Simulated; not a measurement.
# SiC: ground state by full-potential LAPW

Aim: the ground state of SiC and its properties by full-potential LAPW. These runs are one point of a series: no relativity.

The COD entry's cell or inner coordinates are ideal or old and differ from later refinements, so a difference from it is no clean test against experiment.

Program: an electronic-structure code. Level of theory: DFT, PBE, all-electron LAPW, non-relativistic. These are calculated values, not measurements.

## Step 1: Starting point

Symmetry: F-43m, No. 216, cubic system. Conventional cell: a = 4.348 Å, b = 4.348 Å, c = 4.348 Å, α = 90.00°, β = 90.00°, γ = 90.00°. Around Si (site symmetry -43m) lie 4 C at 1.88 Å. C (site symmetry -43m) is surrounded by 4 Si at 1.88 Å.

As a file:

```xyz
2
Lattice="0.0000 2.1740 2.1740 2.1740 0.0000 2.1740 2.1740 2.1740 0.0000" Properties=species:S:1:pos:R:3 pbc="T T T"
Si    0.0000    0.0000    0.0000
C     3.2610    3.2610    3.2610
```

The cell comes from a crystallographic database entry that wasn't checked; take it as a given geometry, which may be far from equilibrium.

Atoms are numbered in the order of the input: Si1, C2.

## Step 2: Full-potential LAPW

input.yaml

```yaml
crystal:
  lattice:
    - [0.0, 2.174, 2.174]
    - [2.174, 0.0, 2.174]
    - [2.174, 2.174, 0.0]
  atoms:
    - { symbol: Si, position: [0.0, 0.0, 0.0] }
    - { symbol: C, position: [0.75, 0.75, 0.75] }
kpoints:
  mp_grid: { grid: [16, 16, 16] }
  band_path:
    path:
      - [0.0, 0.0, 0.0]
      - [-0.5, -0.5, 0.0]
      - [-0.375, -0.375, 0.25]
      - [-0.375, 0.0, 0.375]
      - [0.0, 0.0, 0.0]
      - [0.0, 0.0, 0.5]
      - [-0.5, -0.25, 0.25]
      - [-0.5, -0.5, 0.0]
    npoints: 5
scf:
  occupations: { method: fermi_dirac, width: 0.05 }
hamiltonian:
  xc: pbe
  pseudopotentials:
    kind: all_electron
    lapw: { basis_error: 0.00025 }
    relativity: none
output:
  forces: true
  stress: true
  eigenvalues: true
```

On the command line:

```bash
$ dft run input.yaml --threads 1 --pin off --max-ram 2048MiB --backend cpu --events-out ev --progress --plain --runs-dir out
```

**Question.** What will these runs give? Wanted: pressure; gap.

The runs gave:

| quantity | value |
| --- | --- |
| pressure | LAPW 4.98 GPa |
| gap (LAPW) | 1.35 eV, indirect from Γ to X |

**Reading.** At this geometry the cell is under compression of 5.0 GPa, so it would expand if let go. The gap is 1.35 eV, indirect from Γ to X. It is the Kohn-Sham gap of a semilocal functional, which mostly lies below the gap found in experiment. A measured gap of SiC is 2.4 eV (indirect; quoted in “Insight into the structural, elastic and electronic properties of a new orthorhombic 6O-SiC polytype”, 2020, pmc:7200658); the calculated 1.35 eV misses it by -43.7 %. Semilocal functionals fall short of gaps. The calculation has no temperature and no excitons.

**Sources of the measured values.**

From “Insight into the structural, elastic and electronic properties of a new orthorhombic 6O-SiC polytype”, 2020, pmc:7200658, for a bulk crystal of SiC: band gap 2.4 eV (indirect).

Time and hardware: the run behind this (2 atoms in its input) took 37 s of wall time on one thread of Arm Neoverse V1, with a peak memory of 0.39 GiB. The host was shared with other jobs. The program was a development build.
